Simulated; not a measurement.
# PIr2 under strains and displacements

All numbers below come from DFT PBE, scalar-relativistic, plane waves, PAW.

Cutoff 420 eV; k points 12×12×12 on the computed 3-atom cell (Γ-centred); Gaussian smearing, width 0.10 eV; no spin polarisation.

Reference cell:

```yaml
crystal:
  lattice:
    - [0.00000, 2.76750, 2.76750]
    - [2.76750, 0.00000, 2.76750]
    - [2.76750, 2.76750, 0.00000]
  atoms:
    - { symbol: P, position: [0.00000, 0.00000, 0.00000] }
    - { symbol: Ir, position: [0.25000, 0.25000, 0.25000] }
    - { symbol: Ir, position: [0.75000, 0.75000, 0.75000] }
```

Each variant moves atoms of this cell by the vectors given, if any (Å), and then applies a symmetric strain (tensor components, Cartesian axes). The reference cell isn't relaxed at this level. Energies are per atom at zero smearing, counted from the lowest variant. Pressure is positive in compression.

1. strain (xx yy zz yz xz xy, %) -0.30 -0.30 -0.30 0.00 0.00 0.00
2. no strain; moves: Ir2 (0.023, -0.095, 0.114)
3. strain (xx yy zz yz xz xy, %) 0.38 -1.05 -0.05 -0.14 1.00 -0.11; moves: P1 (-0.001, -0.008, 0.010); Ir2 (-0.015, 0.012, -0.036); Ir3 (0.015, -0.004, 0.026)
4. no strain; moves: Ir3 (0.220, -0.029, -0.303)
5. strain (xx yy zz yz xz xy, %) -0.97 -0.97 -1.46 -0.34 -0.34 1.00; moves: P1 (-0.081, -0.081, -0.011); Ir2 (0.124, 0.124, 0.106); Ir3 (-0.043, -0.043, -0.094)

```tsv
result	ΔE (meV/atom)	P (GPa)	largest force (eV/Å)
A	0.0	11.10	0.00
B	53.2	10.82	2.55
C	327.8	31.91	5.30
D	13.7	11.22	1.04
E	424.8	25.72	7.83
```

**Question.** Which variant gave which result?

**Answer.** A is 1, B is 2, C is 5, D is 3, E is 4.

Spin–orbit coupling is left out, which can shift energies with elements as heavy as these.

Run times: 5 timed runs behind this (PBE single point; inputs of 3 atoms) needed 2.2 to 46 s of wall time each (median 41 s), on one thread (processor not recorded). The program was a development build.
